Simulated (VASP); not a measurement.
Mg2Ge:

```
Ge Mg
1.0
     0.00000    3.18900    3.18900
     3.18900    0.00000    3.18900
     3.18900    3.18900    0.00000
Ge Mg
1 2
Direct
  0.00000 0.00000 0.00000
  0.75000 0.75000 0.75000
  0.25000 0.25000 0.25000
```

- Program: VASP 6.6.1
- Task: single point
- Functional: PBE
- Potentials or basis: VASP PAW PBE potentials, release 64 (Ge_d, Mg)
- Cutoff: 520 eV
- k mesh: 7 × 7 × 7
- Occupations: fermi-dirac, width 0.05 eV
- Spin: no spin polarisation

On this cell: pressure 0.9 GPa; largest force zero by symmetry; band gap on the k mesh 0.28 eV, indirect (least direct gap 1.06 eV).

The same run follows on a disturbed copy (atoms moved at random, drawn with an rms of 0.05 Å):

```
Ge Mg
1.0
     0.00000    3.18900    3.18900
     3.18900    0.00000    3.18900
     3.18900    3.18900    0.00000
Ge Mg
1 2
Direct
  0.99220 0.99901 0.00850
  0.74735 0.75578 0.74387
  0.24822 0.25064 0.25047
```

What changes?

The energy moves by +2.0 meV/atom; pressure 0.9 GPa; largest force 0.223 eV/Å; band gap on the k mesh 0.25 eV, indirect (least direct gap 1.03 eV).

Forces on the atoms (eV/Å):
```
Ge  -0.121 -0.095  0.160
Mg   0.079  0.122 -0.123
Mg   0.042 -0.027 -0.037
```

Stress tensor (GPa, compression positive):
```
 0.91  0.08 -0.13
 0.08  0.92 -0.05
-0.13 -0.05  0.90
```

Caveats: an odd mesh through Γ misses points on the zone boundary, where band edges often lie.

Timing: of two timed runs behind this (PBE single point; inputs of 3 atoms), the shorter took 19 s of wall time and the longer 2.2 min, on one MPI rank of Intel Xeon Platinum 8488C (Sapphire Rapids). Launch command: `mpirun -np 1 vasp_std > vasp.out`. The hosts were shared with other jobs, which can slow a run.
